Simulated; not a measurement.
# CsSnBr3: the cost of one run

Method: DFT PBEsol, scalar-relativistic, plane waves, PAW.

4 further runs of the same task are left out: 1 that didn't finish, 3 set aside as unsound or not needed.

## (1) The structure to begin with

The structure is cubic, space group Pm-3m (No. 221). The conventional cell has a = 5.763 Å, b = 5.763 Å, c = 5.763 Å, α = 90.00°, β = 90.00°, γ = 90.00°. Cs (site symmetry m-3m) is surrounded by 12 Br at 4.07 Å. Around Sn (site symmetry m-3m) lie 6 Br at 2.88 Å. Br (site symmetry 4/mmm) has 2 Sn at 2.88 Å and 4 Cs at 4.07 Å as nearest neighbours.

Coordinates:

```cif
data_structure
_symmetry_space_group_name_H-M 'P 1'
_symmetry_Int_Tables_number 1
_cell_length_a 5.7628
_cell_length_b 5.7628
_cell_length_c 5.7628
_cell_angle_alpha 90.000
_cell_angle_beta 90.000
_cell_angle_gamma 90.000
_cell_volume 191.38
loop_
_atom_site_label
_atom_site_type_symbol
_atom_site_fract_x
_atom_site_fract_y
_atom_site_fract_z
_atom_site_occupancy
Cs1 Cs 0.00000 0.00000 0.00000 1
Sn1 Sn 0.50000 0.50000 0.50000 1
Br1 Br 0.50000 0.00000 0.50000 1
Br2 Br 0.50000 0.50000 0.00000 1
Br3 Br 0.00000 0.50000 0.50000 1
```

It goes back to an entry of the Materials Project.

This cell was relaxed beforehand with the same method: volume 38.28 Å³/atom, gap on the mesh 0.21 eV.

## (2) What is varied

The energy is mapped over two homogeneous strains (x along [1 0 0], y along [0 1 0], z along [0 0 1] of the conventional cell).

- strain +e along x and -e along y: 5 values from −11.0 to 11.0 %
- strain +e along z and -e/2 along x and y: 5 values from −15.0 to 15.0 %

Nothing else is relaxed (symmetry fixes all fractional coordinates). Energies count from the relaxed crystal. Points are written as (first, second).

## (3) Point (−11.0 %, −15.0 %)

input.yaml

```yaml
crystal:
  lattice:
    - [5.5610727968, 0.0, 0.0]
    - [0.0, 6.8288821391, 0.0]
    - [0.0, 0.0, 4.898354277]
  atoms:
    - { symbol: Cs, position: [0.0, 0.0, 0.0] }
    - { symbol: Sn, position: [0.5, 0.5, 0.5] }
    - { symbol: Br, position: [0.5, 0.0, 0.5] }
    - { symbol: Br, position: [0.5, 0.5, 0.0] }
    - { symbol: Br, position: [0.0, 0.5, 0.5] }
basis:
  ecutwfc: 420
kpoints:
  mp_grid: { grid: [6, 6, 6] }
hamiltonian:
  xc: pbesol
scf:
  occupations: { method: gaussian, width: 0.03 }
output:
  forces: true
  stress: true
  eigenvalues: true
```

The run is started by

```
$ dft run input.yaml --threads 1 --pin off --max-ram 2048MiB --backend cpu --events-out ev --progress --plain --runs-dir out
```

**Question.** How long does this run take on 1 thread of Intel Xeon at 2.50GHz (Skylake/Cascade Lake), shared host, and how much memory does it need?

About 56 s, with a peak of 0.59 GiB.
